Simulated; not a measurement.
The system is Ac.

```
Ac
1.0
     0.00000    2.65550    2.65550
     2.65550    0.00000    2.65550
     2.65550    2.65550    0.00000
Ac
1
Direct
  0.00000 0.00000 0.00000
```

* Program: an electronic-structure code
* Task: relaxation of cell and atoms
* Functional: RPBE
* Potentials or basis: built-in PAW earlier set
* Cutoff: 590 eV (not typed: the program's choice for these potentials)
* k mesh: 9 × 9 × 9
* Occupations: fermi-dirac, width 0.05 eV
* Spin: no spin polarisation

At the start: volume 37.45 Å³/atom.

Problem. Where does the relaxation end?

Solution. It ends after 5 steps and the volume is 47.46 Å³/atom (+26.7 %); space group Fm-3m (No. 225, to 0.05 Å).

The path:
| step | energy change (eV) | largest force (eV/Å) | volume (Å³) |
| --- | --- | --- | --- |
| 1 | 0.0000 | 0.0000 | 37.45 |
| 2 | -0.1725 | 0.0000 | 43.20 |
| 3 | -0.2033 | 0.0000 | 46.80 |
| 4 | -0.2041 | 0.0000 | 47.46 |
| 5 | -0.2044 | 0.0000 | 47.46 |

Final structure:
```
Ac
1.0
     0.00000    2.87365    2.87365
     2.87365    0.00000    2.87365
     2.87365    2.87365    0.00000
Ac
1
Direct
  0.00000 0.00000 0.00000
```

Caveat: the volume moved by over 15 %; the plane-wave basis is chosen anew once the cell has moved, so the energies of steps on either side of that aren't comparable; the PAW data sets come from PBE, with cores solved anew for the run's functional, which leaves a small shift of forces and pressure.

Time and hardware: the RPBE cell relaxation behind this took 9.4 s (wall time) on 2 threads of Arm Neoverse V1, with a peak memory of 0.41 GiB. The command was `dft run input.yaml --threads 2 --pin off --max-ram 5632MiB --backend cpu --events-out ev --progress --plain --runs-dir out`. The host was shared with other jobs. The program was a development build.
